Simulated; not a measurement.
**NbRu: one crystal by all-electron and frozen-core methods**

Does the method matter for NbRu? The same cell, functional and mesh are run with full-potential LAPW, PAW with frozen cores and all-electron PAW on datasets made for the crystal.

Computed with an electronic-structure code (DFT r²SCAN, scalar-relativistic, unless a step's input says otherwise).

1 further run of the same task is left out (it didn't finish).

## 1. Starting point

It takes space group P4/mmm (No. 123, tetragonal). The conventional cell has a = 3.053 Å, b = 3.053 Å, c = 3.425 Å, α = 90.00°, β = 90.00°, γ = 90.00°. Nb (site symmetry 4/mmm) is surrounded by 8 Ru at 2.76 Å and 4 Nb at 3.05 Å. Ru (site symmetry 4/mmm) has 8 Nb at 2.76 Å and 4 Ru at 3.05 Å as nearest neighbours.

As a file:

```cif
data_structure
_symmetry_space_group_name_H-M 'P4/mmm'
_symmetry_Int_Tables_number 123
_cell_length_a 3.0535
_cell_length_b 3.0535
_cell_length_c 3.4250
_cell_angle_alpha 90.000
_cell_angle_beta 90.000
_cell_angle_gamma 90.000
_cell_volume 31.93
loop_
_atom_site_label
_atom_site_type_symbol
_atom_site_symmetry_multiplicity
_atom_site_Wyckoff_symbol
_atom_site_fract_x
_atom_site_fract_y
_atom_site_fract_z
_atom_site_occupancy
Nb1 Nb 1 a 0.00000 0.00000 0.00000 1
Ru1 Ru 1 d 0.50000 0.50000 0.50000 1
```

The file gives the conventional cell by its symmetry; the runs use the cell typed in the input.

The cell is one relaxed in the Materials Project, used as it stands.

Atoms are numbered in the order of the input: Nb1, Ru2.

## 2. Full-potential LAPW

Contents of input.yaml:

```yaml
crystal:
  lattice:
    - [3.05347284, 0.0, 0.0]
    - [0.0, 3.05347284, 0.0]
    - [0.0, 0.0, 3.42501765]
  atoms:
    - { symbol: Nb, position: [0.0, 0.0, 0.0] }
    - { symbol: Ru, position: [0.5, 0.5, 0.5] }
kpoints:
  mp_grid: { grid: [13, 13, 12] }
  band_path:
    path:
      - [0.0, 0.0, 0.0]
      - [0.0, 0.5, 0.0]
      - [0.5, 0.5, 0.0]
      - [0.0, 0.0, 0.0]
      - [0.0, 0.0, 0.5]
      - [0.0, 0.5, 0.5]
      - [0.5, 0.5, 0.5]
      - [0.0, 0.0, 0.5]
      - [0.0, 0.5, 0.0]
    npoints: 14
scf:
  occupations: { method: fermi_dirac, width: 0.03 }
hamiltonian:
  xc: r2scan
  pseudopotentials: { kind: all_electron, lapw: { basis_error: 0.00025 } }
output:
  forces: true
  stress: true
  eigenvalues: true
  populations: true
  dos: { projected: true, de: 0.2, e_range: [-14, 8] }
```

On the command line:

```
$ dft run input.yaml --threads 1 --pin off --max-ram 2048MiB --backend cpu --events-out ev --progress --plain --runs-dir out
```

## 3. PAW with frozen cores

Changes to input.yaml since step 2:

```diff
@@ -26,3 +26,3 @@
   xc: r2scan
-  pseudopotentials: { kind: all_electron, lapw: { basis_error: 0.00025 } }
+  pseudopotentials: { kind: paw }
 output:
@@ -31,3 +31,9 @@
   eigenvalues: true
+  efg: { contact_densities: true }
   populations: true
+  bader: true
   dos: { projected: true, de: 0.2, e_range: [-14, 8] }
+  write_density: true
+  write_potential: true
+  elf: true
+  volumetric_format: npy
```

## 4. All-electron PAW on datasets made for the crystal

Changes to input.yaml since step 3:

```diff
@@ -21,3 +21,3 @@
       - [0.0, 0.5, 0.0]
-    npoints: 14
+    npoints: 8
 scf:
@@ -26,3 +26,3 @@
   xc: r2scan
-  pseudopotentials: { kind: paw }
+  pseudopotentials: { kind: all_electron, datasets: crystal }
 output:
@@ -32,8 +32 @@
   efg: { contact_densities: true }
-  populations: true
-  bader: true
-  dos: { projected: true, de: 0.2, e_range: [-14, 8] }
-  write_density: true
-  write_potential: true
-  elf: true
-  volumetric_format: npy
```

(Steps that only read results are left out.)

**Question.** What will these runs give? Wanted: pressure; gap; Bader charges; highest ELF.

**Answer**, as computed:

```
           quantity                                              value
           pressure  LAPW -2.99, PAW -2.99, crystal datasets -2.99 GPa
         gap (LAPW)                                               none
Bader charges (PAW)                             Nb1 +1.13, Ru2 -1.13 e
  highest ELF (PAW)                               0.48, 1.71 Å from Ru
```

In words: The pressure of -3.0 GPa pushes the cell to shrink, with the atoms held in place. With 57 electrons in the bands of a cell, and no spin, a band must be partly filled: it is a metal at this level. Within 0.3 eV of the Fermi level the largest projected share is Nb 4d (53 %). The projection holds only the free atom's occupied shells (Nb 5s, Nb 4d, Ru 5s, Ru 4d in this range). The field gradient at Ru2, the largest by crystal datasets, is 3.33 by PAW and 3.63 by crystal datasets (10²¹ V/m²); frozen cores can miss part of the core's response. Spin–orbit coupling is left out, which moves gradients at and beside heavy atoms by some per cent and at worst by a factor of two. In pressure, PAW differs from LAPW by less than 0.01 GPa. LAPW took about 3 times as long as PAW (2.1 min against 37 s, on a shared host and with the outputs that each input asks for).

Hardware for the timed runs behind this: one thread of Arm Neoverse V1. The machines were shared, and the program was a development build.
